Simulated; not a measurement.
# EuAl₂Ga₂

Computed with an electronic-structure code (plane waves, PAW, 420 eV cutoff): PBE+U (U_eff = 6 eV on Eu 4f), scalar-relativistic, collinear spin, 8×8×8 k-mesh, Gaussian smearing of 0.05 eV; PAW files: the program's generated set soft_2.

```xyz
5
Lattice="-2.1658 2.1658 5.5551 2.1658 -2.1658 5.5551 2.1658 2.1658 -5.5551" Properties=species:S:1:pos:R:3 pbc="T T T"
Al    0.0000    2.1658    2.7775
Al    2.1658    0.0000    2.7775
Eu    0.0000    0.0000    0.0000
Ga    0.0000    0.0000    6.8283
Ga    0.0000    0.0000    4.2819
```

The chain of runs began from a structure of the Materials Project database, expanded in volume; all values here are this work's own. Such entries can be computed or ordered models and not known phases.

Magnetic state: ferromagnetic, site spin moments Eu 6.94 μB.

The run above is the reference. The same cell was run again with other input settings; several of them aren't fit for production, so the rows show the settings' effect and aren't properties of the material.

```tsv
keys changed	outcome	ΔE (meV/atom)	P (GPa)	gap on the mesh (eV)	cell moment (μB)	largest force component (eV/Å)	SCF iterations	rough core-seconds	new warnings
none (reference)	converged	0.0	0.0	metal	7.06	0.005	–	–	–
basis.ecutwfc: 420 → "18.4 Ry"	converged	802.5	1.2	metal	7.08	0.024	15	40	cutoff below recommended
basis.ecutwfc: 420 → "400 eV"	converged	0.7	0.0	metal	7.06	0.004	15	90	cutoff below recommended
scf.mixing.preconditioner: "local_kerker"	converged	0.0	0.0	metal	7.06	0.005	14	80	–
accuracy: "low"	converged	0.0	0.0	metal	7.06	0.005	15	90	–
```

These changes also left energy (to 0.1 meV/atom), pressure, gap, moment and forces as in the reference: scf.mixing.preconditioner: "kerker".

ΔE is the energy with the smearing extrapolated to zero. It is left out where the change alters the Hamiltonian or the spin treatment. The varied runs start from atomic densities (corrected by the program's trained start where that serves), with the default search for lower states unless a row changes it, while the reference went on from a saved state, so a magnet may end in another state whatever the setting.

Q: What happens with these changes: hamiltonian.pseudopotentials: {"kind": "nc"}; kpoints.mp_grid.shift: [0.5, 0.5, 0.5]?

A: outcome refused, SCF iterations 0, rough core-seconds 0.1.

Q: What happens with these changes: hamiltonian.hubbard: {"sites": [{"species": "Eu", "l": "f", "u_eff": 6.0}]} → {"sites": [{"species": "Eu", "l": "f", "u_eff": 3.0}], "double_counting": "fll"}?

A: outcome converged, P (GPa) -0.5, gap on the mesh (eV) metal, cell moment (μB) 7.03, largest force component (eV/Å) 0.034, SCF iterations 17, rough core-seconds 80.

2 further runs (cut off, refused for memory, with changed atoms or starts, or in doubt) are left out.

Of the reference: Scalar-relativistic only: spin–orbit splittings of the heavy atoms' levels are missing. The run wasn't fully tested for a lower electronic state. Site moments are of spin, integrated over atomic spheres. No antiparallel order was tried.

Hardware for the timed runs behind this: 4 threads of Arm Neoverse V2. The hosts were shared, and the program was a development build.
